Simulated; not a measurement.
# SrZrO3: the cell at several levels of theory, part 3 of 3

Plane waves.

### 4 PBEsol: cell and atoms

The cell of step 2 is the starting point.

The input, input.yaml:

```yaml
crystal:
  lattice:
    - [4.1722162859, 0.0, 0.0]
    - [0.0, 4.1722162859, 0.0]
    - [0.0, 0.0, 4.1722162859]
  atoms:
    - { symbol: Sr, position: [0.5, 0.5, 0.5] }
    - { symbol: Zr, position: [0.0, 0.0, 0.0] }
    - { symbol: O, position: [0.0, 0.5, 0.0] }
    - { symbol: O, position: [0.0, 0.0, 0.5] }
    - { symbol: O, position: [0.5, 0.0, 0.0] }
kpoints:
  mp_grid: { grid: [6, 6, 6] }
hamiltonian:
  xc: pbesol
scf:
  occupations: { method: fermi_dirac, width: 0.02 }
relax:
  f_tol: 0.005
  cell: {}
```

Launch:

```bash
$ dft run input.yaml --threads 4 --pin off --max-ram 6451MiB --backend cpu --events-out ev --progress --plain --runs-dir out
```

The log of the run:

```text
Warning: RAYON_NUM_THREADS=4 ignored (pool sized by the plan → 4); use --threads N
Engine: dft, aarch64-unknown-linux-gnu
Pseudopotentials: kind: paw
Pseudopotential: Sr, paw, valence charge 10, recommended cutoff 420 eV (normal), Sr.paw
Pseudopotential: Zr, paw, valence charge 12, recommended cutoff 420 eV (normal), Zr.paw
Pseudopotential: O, paw, valence charge 6, recommended cutoff 420 eV (normal), O.paw
Functional definition: PBEsol
  exchange = pbesol_x
  correlation = pbesol_c
Crystal: 5 atoms, lattice volume = 72.627 Å³
Basis set: ecut = 420 eV, 1365 PW (Γ), exchange–correlation on 60×60×60 points (8 copies of the dense FFT grid, shifted against one another)
Bands: 25, of which v1, the nominal top of the filled ones, is band 20 counted from 1 (19 counted from 0)
Symmetry: 48 space group operations
Space group: Pm-3m (ITA 221), of the structure as read, at distance tolerance 4.2e-5 Å
k-points: 20 of 216
Non-local potential: Sr, projectors of the file, l = 0: 3, l = 1: 2, l = 2: 2
Non-local potential: Zr, projectors of the file, l = 0: 3, l = 1: 2, l = 2: 2, l = 3: 2
Non-local potential: O, projectors of the file, l = 0: 2, l = 1: 2, l = 2: 1
PAW form: soft (Blöchl's): semilocal exchange-correlation on the pseudo side does not see the compensation charge
PAW frozen core: Sr, regenerated for the run's functional, and the local potential with it (the file was generated under x = pbe(κ = 0.804, μ = 0.2195149727645171), c = pbe(β = 0.06672455060314922))
PAW frozen core: Zr, regenerated for the run's functional, and the local potential with it (the file was generated under x = pbe(κ = 0.804, μ = 0.2195149727645171), c = pbe(β = 0.06672455060314922))
PAW frozen core: O, regenerated for the run's functional, and the local potential with it (the file was generated under x = pbe(κ = 0.804, μ = 0.2195149727645171), c = pbe(β = 0.06672455060314922))
PAW one-centre angular grid: Sr, 110 points (default); XC on 64 Gauss nodes
PAW one-centre angular grid: Zr, 590 points (default); XC on 64 Gauss nodes
PAW one-centre angular grid: O, 110 points (default); XC on 64 Gauss nodes
Initial density: superposition of atomic densities (neutral atoms: chi_scale 0, normalization atom), corrected by the library's trained network
Initial wavefunctions: pseudopotential atomic-orbital guess
Functional: x = pbesol(κ = 0.804, μ = 0.12345679012345678), c = pbesol(β = 0.046)
SCF iter   1: F=—  HF=-9312.309585 eV  |F-HF|=—  |Δ(HF+E_count)|=         —  Δρ=1.55e-2  dr2=1.49e-1  ethr=1.77e-3  ⟨swp⟩=8.2  Hψ=2833  notcnv=0
preconditioner: auto → Resta (q_TF=auto, 2.470 Å⁻¹)  ε∞=3.7  [insulator: Δε(μ)=2.993 eV  Ē_g=16.033 eV  σ=0.020 eV  W_gap=1.00  n_scr=18 (ndim 8)  ℏωp=26.1 eV  f_vac=0.003  D(μ)=0.00/eV (n_scr^D=0)  ε∞_Penn≈3.7]
SCF iter   2: F=—  HF=-9312.275481 eV  |F-HF|=—  |Δ(HF+E_count)|=   3.41e-2  Δρ=4.40e-3  dr2=8.60e-3  ethr=3.73e-4  ⟨swp⟩=2.4  Hψ=966  notcnv=0  defer=19
SCF iter   3: F=—  HF=-9312.273531 eV  |F-HF|=—  |Δ(HF+E_count)|=   1.95e-3  Δρ=1.14e-3  dr2=7.73e-4  ethr=2.15e-5  ⟨swp⟩=2.0  Hψ=827  notcnv=0  defer=20
SCF iter   4: F=—  HF=-9312.273477 eV  |F-HF|=—  |Δ(HF+E_count)|=   5.38e-5  Δρ=3.17e-4  dr2=3.82e-5  ethr=1.93e-6  ⟨swp⟩=2.0  Hψ=925  notcnv=0  defer=20
SCF iter   5: F=—  HF=-9312.273476 eV  |F-HF|=—  |Δ(HF+E_count)|=   8.83e-7  Δρ=5.17e-5  dr2=1.00e-6  ethr=9.54e-8  ⟨swp⟩=2.0  Hψ=665  notcnv=0  defer=20
SCF iter   6: F=-9312.273477 eV  HF=-9312.273477 eV  |F-HF|=7.61e-8  |Δ(HF+E_count)|=   1.10e-6  Δρ=9.73e-6  dr2=4.00e-8  ethr=2.50e-10  ⟨swp⟩=5.2  Hψ=2020  notcnv=0
SCF 1 converged in 6 iterations: F = -9312.273477 eV  dr2 = 4.00e-8
relax step   1: F+E_penalty+E_count = -9312.27347712 eV  Δ(F+E_penalty+E_count) = +0.000e0 eV  max|allowed force component| = 4.065e-29 eV/Å  Δτ_max = 0.0000 Å  P = -4.705 GPa  Ω = 72.627 Å³  (6 SCF iters, dr2 threshold 1.00e-7 eV, accepted)
Crystal: 5 atoms, lattice volume = 69.617 Å³
Basis set: ecut = 420 eV, 1357 PW (Γ), exchange–correlation on 60×60×60 points (8 copies of the dense FFT grid, shifted against one another)
Initial density: handed on by an earlier stage of this run
Initial wavefunctions: those handed on with the density
iter 1 solved again at ethr=2.23e-5 eV; its pass at ethr=3.10e-3 eV (dr2=8.93e-3 eV) is discarded
SCF iter   1: F=—  HF=-9312.312427 eV  |F-HF|=—  |Δ(HF+E_count)|=         —  Δρ=4.22e-3  dr2=9.29e-3  ethr=2.23e-5  ⟨swp⟩=1.6  Hψ=2849  notcnv=0
preconditioner: auto → Resta (q_TF=auto, 2.488 Å⁻¹)  ε∞=3.7  [insulator: Δε(μ)=3.319 eV  Ē_g=16.327 eV  σ=0.020 eV  W_gap=1.00  n_scr=18 (ndim 8)  ℏωp=26.7 eV  f_vac=0.000  D(μ)=0.00/eV (n_scr^D=0)  ε∞_Penn≈3.7]
SCF iter   2: F=—  HF=-9312.309895 eV  |F-HF|=—  |Δ(HF+E_count)|=   2.53e-3  Δρ=1.65e-3  dr2=1.72e-3  ethr=2.23e-5  ⟨swp⟩=2.2  Hψ=820  notcnv=0
SCF iter   3: F=—  HF=-9312.309499 eV  |F-HF|=—  |Δ(HF+E_count)|=   3.96e-4  Δρ=8.14e-4  dr2=3.77e-4  ethr=4.29e-6  ⟨swp⟩=2.1  Hψ=789  notcnv=0
SCF iter   4: F=—  HF=-9312.309445 eV  |F-HF|=—  |Δ(HF+E_count)|=   5.42e-5  Δρ=1.81e-4  dr2=1.63e-5  ethr=9.42e-7  ⟨swp⟩=2.1  Hψ=786  notcnv=0
SCF iter   5: F=-9312.309457 eV  HF=-9312.309457 eV  |F-HF|=4.18e-7  |Δ(HF+E_count)|=   1.16e-5  Δρ=2.61e-5  dr2=3.56e-7  ethr=1.25e-9  ⟨swp⟩=3.9  Hψ=2379  notcnv=0
SCF 2 converged in 5 iterations: F = -9312.309457 eV  dr2 = 3.56e-7
relax step   2: F+E_penalty+E_count = -9312.30945718 eV  Δ(F+E_penalty+E_count) = -3.598e-2 eV  max|allowed force component| = 4.232e-29 eV/Å  Δτ_max = 0.0000 Å  P = +2.197 GPa  Ω = 69.617 Å³  energy of the carried Pulay correction = +1.012e-2 eV  (5 SCF iters, dr2 threshold 5.00e-7 eV, accepted)
Crystal: 5 atoms, lattice volume = 70.548 Å³
iter 1 solved again at ethr=3.41e-6 eV; its pass at ethr=3.10e-3 eV (dr2=1.37e-3 eV) is discarded
SCF iter   1: F=—  HF=-9312.312635 eV  |F-HF|=—  |Δ(HF+E_count)|=         —  Δρ=1.38e-3  dr2=1.00e-3  ethr=3.41e-6  ⟨swp⟩=2.0  Hψ=2767  notcnv=0
preconditioner: auto → Resta (q_TF=auto, 2.482 Å⁻¹)  ε∞=3.7  [insulator: Δε(μ)=3.304 eV  Ē_g=16.250 eV  σ=0.020 eV  W_gap=1.00  n_scr=18 (ndim 8)  ℏωp=26.5 eV  f_vac=0.001  D(μ)=0.00/eV (n_scr^D=0)  ε∞_Penn≈3.7]
SCF iter   2: F=—  HF=-9312.312359 eV  |F-HF|=—  |Δ(HF+E_count)|=   2.76e-4  Δρ=5.28e-4  dr2=1.80e-4  ethr=2.51e-6  ⟨swp⟩=2.0  Hψ=713  notcnv=0
SCF iter   3: F=—  HF=-9312.312313 eV  |F-HF|=—  |Δ(HF+E_count)|=   4.52e-5  Δρ=2.64e-4  dr2=4.04e-5  ethr=4.51e-7  ⟨swp⟩=2.7  Hψ=893  notcnv=0
SCF iter   4: F=—  HF=-9312.312308 eV  |F-HF|=—  |Δ(HF+E_count)|=   5.77e-6  Δρ=5.63e-5  dr2=1.55e-6  ethr=1.01e-7  ⟨swp⟩=2.0  Hψ=777  notcnv=0
SCF iter   5: F=-9312.312309 eV  HF=-9312.312309 eV  |F-HF|=4.07e-8  |Δ(HF+E_count)|=   1.08e-6  Δρ=8.00e-6  dr2=3.40e-8  ethr=1.25e-9  ⟨swp⟩=4.8  Hψ=1856  notcnv=0
SCF 3 converged in 5 iterations: F = -9312.312309 eV  dr2 = 3.40e-8
relax step   3: F+E_penalty+E_count = -9312.31230880 eV  Δ(F+E_penalty+E_count) = -2.852e-3 eV  max|allowed force component| = 6.166e-30 eV/Å  Δτ_max = 0.0000 Å  P = -0.096 GPa  Ω = 70.548 Å³  energy of the carried Pulay correction = +6.946e-3 eV  (5 SCF iters, dr2 threshold 5.00e-7 eV, accepted)
Crystal: 5 atoms, lattice volume = 70.508 Å³
iter 1 solved again at ethr=5.24e-9 eV; its pass at ethr=3.10e-3 eV (dr2=2.10e-6 eV) is discarded
SCF iter   1: F=—  HF=-9312.312459 eV  |F-HF|=—  |Δ(HF+E_count)|=         —  Δρ=5.75e-5  dr2=1.57e-6  ethr=5.24e-9  ⟨swp⟩=2.1  Hψ=2696  notcnv=0
preconditioner: auto → Resta (q_TF=auto, 2.482 Å⁻¹)  ε∞=3.7  [insulator: Δε(μ)=3.303 eV  Ē_g=16.257 eV  σ=0.020 eV  W_gap=1.00  n_scr=18 (ndim 8)  ℏωp=26.5 eV  f_vac=0.000  D(μ)=0.00/eV (n_scr^D=0)  ε∞_Penn≈3.7]
SCF iter   2: F=—  HF=-9312.312455 eV  |F-HF|=—  |Δ(HF+E_count)|=   3.81e-6  Δρ=2.32e-5  dr2=2.76e-7  ethr=3.92e-9  ⟨swp⟩=2.0  Hψ=900  notcnv=0
SCF iter   3: F=—  HF=-9312.312455 eV  |F-HF|=—  |Δ(HF+E_count)|=   7.88e-8  Δρ=1.07e-5  dr2=5.46e-8  ethr=6.91e-10  ⟨swp⟩=2.6  Hψ=889  notcnv=0
SCF iter   4: F=-9312.312455 eV  HF=-9312.312455 eV  |F-HF|=3.33e-10  |Δ(HF+E_count)|=   1.16e-8  Δρ=2.07e-6  dr2=1.60e-9  ethr=5.78e-11  ⟨swp⟩=5.0  Hψ=1912  notcnv=0
SCF 4 converged in 4 iterations: F = -9312.312455 eV  dr2 = 1.60e-9
relax step   4: F+E_penalty+E_count = -9312.31245492 eV  Δ(F+E_penalty+E_count) = -1.461e-4 eV  max|allowed force component| = 1.183e-30 eV/Å  Δτ_max = 0.0000 Å  P = -0.002 GPa  Ω = 70.508 Å³  energy of the carried Pulay correction = +7.080e-3 eV  (4 SCF iters, dr2 threshold 2.31e-8 eV, accepted)
Initial wavefunctions: pseudopotential atomic-orbital guess (no wavefunctions were taken with the density)
iter 1 solved again at ethr=1.57e-6 eV; its pass at ethr=3.10e-3 eV (dr2=6.27e-4 eV) is discarded
SCF iter   1: F=—  HF=-9312.306351 eV  |F-HF|=—  |Δ(HF+E_count)|=         —  Δρ=2.16e-4  dr2=4.95e-6  ethr=1.57e-6  ⟨swp⟩=3.0  Hψ=4088  notcnv=0
SCF iter   2: F=—  HF=-9312.306348 eV  |F-HF|=—  |Δ(HF+E_count)|=   3.55e-6  Δρ=1.03e-4  dr2=1.72e-6  ethr=1.24e-8  ⟨swp⟩=2.0  Hψ=900  notcnv=0
SCF iter   3: F=—  HF=-9312.306347 eV  |F-HF|=—  |Δ(HF+E_count)|=   1.03e-6  Δρ=4.78e-5  dr2=2.00e-7  ethr=4.31e-9  ⟨swp⟩=2.0  Hψ=643  notcnv=0
SCF iter   4: F=—  HF=-9312.306347 eV  |F-HF|=—  |Δ(HF+E_count)|=   3.59e-7  Δρ=2.02e-6  dr2=1.29e-9  ethr=5.01e-10  ⟨swp⟩=2.0  Hψ=786  notcnv=0
SCF iter   5: F=-9312.306347 eV  HF=-9312.306347 eV  |F-HF|=2.18e-11  |Δ(HF+E_count)|=  8.39e-10  Δρ=3.30e-7  dr2=2.45e-11  ethr=1.00e-12  ⟨swp⟩=4.0  Hψ=2547  notcnv=0
SCF 5 converged in 5 iterations: F = -9312.306347 eV  dr2 = 2.45e-11
relax step   5: F+E_penalty+E_count = -9312.30634699 eV  Δ(F+E_penalty+E_count) = +6.108e-3 eV  max|allowed force component| = 5.364e-30 eV/Å  Δτ_max = 0.0000 Å  P = -0.159 GPa  Ω = 70.508 Å³  stress off target by 1.59e-1 GPa  SCF on the basis re-selected at this cell (its energy is not comparable with the rows above)  (5 SCF iters)
basis re-selected at this cell: Δ(F+E_penalty+E_count) = +6.108e-3 eV, ΔP = -0.157 GPa vs the last step (what re-selecting the basis moved, of the pressure what is left beyond the Pulay correction that the steps carried, after the strain that the cell walked since its last selection, with what the two solves' SCF thresholds leave and, on support functions, any second-order correction that the steps lacked; it is no measure of the basis error at this ecutwfc). This SCF's stress stands 1.59e-1 GPa from its target on what of the cell is left free (relax.cell.stress_tol is 5.00e-2 GPa) and its largest allowed force component is 5.36e-30 eV/Å (relax.f_tol is 5.00e-3 eV/Å): not within both, so this SCF does not close the relaxation
Crystal: 5 atoms, lattice volume = 70.442 Å³
iter 1 solved again at ethr=1.63e-8 eV; its pass at ethr=3.10e-3 eV (dr2=6.52e-6 eV) is discarded
SCF iter   1: F=—  HF=-9312.306614 eV  |F-HF|=—  |Δ(HF+E_count)|=         —  Δρ=9.65e-5  dr2=4.95e-6  ethr=1.63e-8  ⟨swp⟩=2.0  Hψ=2696  notcnv=0
preconditioner: auto → Resta (q_TF=auto, 2.483 Å⁻¹)  ε∞=3.7  [insulator: Δε(μ)=3.305 eV  Ē_g=16.261 eV  σ=0.020 eV  W_gap=1.00  n_scr=18 (ndim 8)  ℏωp=26.5 eV  f_vac=0.000  D(μ)=0.00/eV (n_scr^D=0)  ε∞_Penn≈3.7]
SCF iter   2: F=—  HF=-9312.306605 eV  |F-HF|=—  |Δ(HF+E_count)|=   9.17e-6  Δρ=3.78e-5  dr2=9.07e-7  ethr=1.24e-8  ⟨swp⟩=2.0  Hψ=790  notcnv=0
SCF iter   3: F=—  HF=-9312.306605 eV  |F-HF|=—  |Δ(HF+E_count)|=   2.00e-7  Δρ=1.83e-5  dr2=1.95e-7  ethr=2.27e-9  ⟨swp⟩=2.9  Hψ=950  notcnv=0
SCF iter   4: F=-9312.306605 eV  HF=-9312.306605 eV  |F-HF|=5.61e-9  |Δ(HF+E_count)|=   2.01e-8  Δρ=4.11e-6  dr2=8.29e-9  ethr=1.58e-10  ⟨swp⟩=5.0  Hψ=1927  notcnv=0
SCF 6 converged in 4 iterations: F = -9312.306605 eV  dr2 = 8.29e-9
relax step   6: F+E_penalty+E_count = -9312.30660495 eV  Δ(F+E_penalty+E_count) = -2.580e-4 eV  max|allowed force component| = 3.892e-30 eV/Å  Δτ_max = 0.0000 Å  P = -0.001 GPa  Ω = 70.442 Å³  energy of the carried Pulay correction = +2.248e-4 eV  (4 SCF iters, dr2 threshold 6.31e-8 eV, accepted)
iter 1 solved again at ethr=1.65e-6 eV; its pass at ethr=3.10e-3 eV (dr2=6.61e-4 eV) is discarded
SCF iter   1: F=—  HF=-9312.306329 eV  |F-HF|=—  |Δ(HF+E_count)|=         —  Δρ=1.46e-5  dr2=3.36e-8  ethr=1.65e-6  ⟨swp⟩=3.0  Hψ=4089  notcnv=0
eigensolver tolerance schedule: the retry pair's looser diagonalisation over-reported the residual by 19681.49 of it (diagonalisation noise at an unbounded share of the residual, at the tolerance the schedule requests for it); recorded, not acted on — ethr = c·dr2/N_el stays at c = 1.0e-1
SCF iter   2: F=—  HF=-9312.306317 eV  |F-HF|=—  |Δ(HF+E_count)|=   1.13e-5  Δρ=6.75e-6  dr2=2.11e-8  ethr=8.39e-11  ⟨swp⟩=4.0  Hψ=1421  notcnv=0
SCF iter   3: F=—  HF=-9312.306317 eV  |F-HF|=—  |Δ(HF+E_count)|=  1.82e-11  Δρ=3.99e-6  dr2=3.98e-9  ethr=5.28e-11  ⟨swp⟩=2.1  Hψ=663  notcnv=0
SCF iter   4: F=—  HF=-9312.306317 eV  |F-HF|=—  |Δ(HF+E_count)|=   2.20e-9  Δρ=8.68e-7  dr2=3.25e-10  ethr=9.95e-12  ⟨swp⟩=2.6  Hψ=819  notcnv=0
SCF iter   5: F=—  HF=-9312.306317 eV  |F-HF|=—  |Δ(HF+E_count)|=  1.16e-10  Δρ=4.32e-7  dr2=5.20e-11  ethr=1.00e-12  ⟨swp⟩=2.0  Hψ=676  notcnv=0
SCF iter   6: F=-9312.306317 eV  HF=-9312.306317 eV  |F-HF|=3.64e-12  |Δ(HF+E_count)|=  4.37e-11  Δρ=6.34e-8  dr2=1.15e-12  ethr=1.00e-12  ⟨swp⟩=4.0  Hψ=1703  notcnv=0
SCF 7 converged in 6 iterations: F = -9312.306317 eV  dr2 = 1.15e-12
relax step   7: F+E_penalty+E_count = -9312.30631724 eV  Δ(F+E_penalty+E_count) = +2.877e-4 eV  max|allowed force component| = 4.354e-30 eV/Å  Δτ_max = 0.0000 Å  P = -0.004 GPa  Ω = 70.442 Å³  stress off target by 3.89e-3 GPa  SCF on the basis re-selected at this cell (its energy is not comparable with the rows above)  (6 SCF iters)
basis re-selected at this cell: Δ(F+E_penalty+E_count) = +2.877e-4 eV, ΔP = -0.003 GPa vs the last step (what re-selecting the basis moved, of the pressure what is left beyond the Pulay correction that the steps carried, after the strain that the cell walked since its last selection, with what the two solves' SCF thresholds leave and, on support functions, any second-order correction that the steps lacked; it is no measure of the basis error at this ecutwfc). This SCF's stress stands 3.89e-3 GPa from its target on what of the cell is left free (relax.cell.stress_tol is 5.00e-2 GPa) and its largest allowed force component is 4.35e-30 eV/Å (relax.f_tol is 5.00e-3 eV/Å): within both
SCF converged after 6 iterations
Free energy (F): -9312.306317 eV
Harris-Foulkes:  -9312.306317 eV  (|F-HF|=3.64e-12)
Internal energy: -9312.306317 eV  (E = F + TS)
E sigma→0 (E₀):  -9312.306317 eV
Fermi energy:    10.707642 eV
--- Per-component energies (eV) ---
  E_band       = -169.472549
  E_kinetic    = 1107.582338
  E_local      = -2276.954027  (includes V_loc(G=0)·N_el)
  E_nonlocal   = 424.531815
  E_hartree    = 720.326520
  E_xc         = -554.342066
  E_vxc        = -637.106146  (∫ρ·V_xc dr)
  E_paw        = -6000.039635  (= ΣΔE_a)
  E_vpaw       = -228.187033  (= ΣTr[D̂ρ^β])
  E_aug_tail   = 0.007451  (compensation charges beyond the density's cutoff)
  E_ewald      = -2733.824644
  E_core_change = 0.405932  (= ΣΔE_core)
  E_smearing   = -0.000000  (= −TS)
  E_closure    = 0.000000  (closes the sum)
  Σ components = -9312.306317   (vs F -9312.306317, Δ=0.00e0)
--- Forces (eV/Å), atoms counted from 1 ---
  atom   1  Sr    -0.00000000     0.00000000     0.00000000
  atom   2  Zr     0.00000000    -0.00000000     0.00000000
  atom   3  O      0.00000000     0.00000000    -0.00000000
  atom   4  O      0.00000000     0.00000000     0.00000000
  atom   5  O      0.00000000    -0.00000000    -0.00000000
  max |Σ_I F_I| component: 7.15e-30 eV/Å
--- Stress (GPa, compression-positive) ---
       -0.003891      -0.000000      -0.000000
       -0.000000      -0.003891      -0.000000
       -0.000000      -0.000000      -0.003891
  P = ⅓ Tr σ = -0.0039 GPa (-0.039 kbar)
--- Relaxed structure (5 steps of the walk, 5 accepted, 2 SCFs on fresh bases) ---
  F+E_penalty+E_count = -9312.30631724 eV   max|allowed force component| = 4.354e-30 eV/Å   (the final SCF, on the basis selected at the relaxed cell)
  cell:  # Å, volume = 70.4420 Å³
    - [4.1299412799896125, 3.8117363482664036e-34, 2.608030133024382e-34]
    - [1.2438297557500895e-34, 4.1299412799896125, 0.0]
    - [1.3240768367662246e-34, 1.2839532962581572e-34, 4.1299412799896125]
  atoms:
    - { symbol: Sr, position: [0.5, 0.5, 0.5] }
    - { symbol: Zr, position: [-1.144788748900959e-33, 7.01644717068438e-34, 9.847645151836608e-35] }
    - { symbol: O, position: [-1.0832409667019363e-33, 0.5, -2.461911287958739e-35] }
    - { symbol: O, position: [-4.0621536251308226e-34, 1.4771467727756339e-34, 0.5] }
    - { symbol: O, position: [0.5, -8.370498379061766e-34, -1.4771467727756437e-34] }
```

Run time: 3.4 s. Hardware: 4 threads of Arm Neoverse V2, shared host; peak memory 0.39 GiB.

Ionic steps:

| step | energy change (meV/atom) | largest force (eV/Å) | pressure (GPa) | volume (Å³/atom) |
| --- | --- | --- | --- | --- |
| 1 | 0.0 | 0.0000 | -4.70 | 14.525 |
| 2 | -7.2 | 0.0000 | 2.20 | 13.923 |
| 3 | -7.8 | 0.0000 | -0.10 | 14.110 |
| 4 | -7.8 | 0.0000 | 0.00 | 14.102 |
| 5 | -6.6 | 0.0000 | -0.16 | 14.102 |
| 6 | -6.6 | 0.0000 | 0.00 | 14.088 |
| 7 | -6.6 | 0.0000 | 0.00 | 14.088 |

Steps 5, 7 solve the same cell on a plane-wave basis chosen anew, so the energy can jump there without a move.

The table lists every geometry solved, with passes on a fresh basis, whose energies don't compare exactly with the rows above.

|  | before | after | change |
| --- | --- | --- | --- |
| a (Å) | 4.172 | 4.130 | -1.01 % |
| volume (Å³/atom) | 14.525 | 14.088 | -3.01 % |
| shortest distance (Å) | 2.086 | 2.065 | -1.01 % |
| space group | Pm-3m | Pm-3m | same |

### 5 All levels compared

This closing draws on all 3 parts.

```
 level  a (Å)  volume (Å³/atom)  space group  SCF geometries
   PBE  4.172            14.525        Pm-3m               6
r2SCAN  4.148            14.271        Pm-3m               4
PBEsol  4.130            14.088        Pm-3m               7
```

**Reading.** From the start to the first minimum the volume moved by -1.8 %. PBEsol gives the smallest cell and PBE the largest; they differ by 3.1 % in volume, a mean of 1.0 % in length.
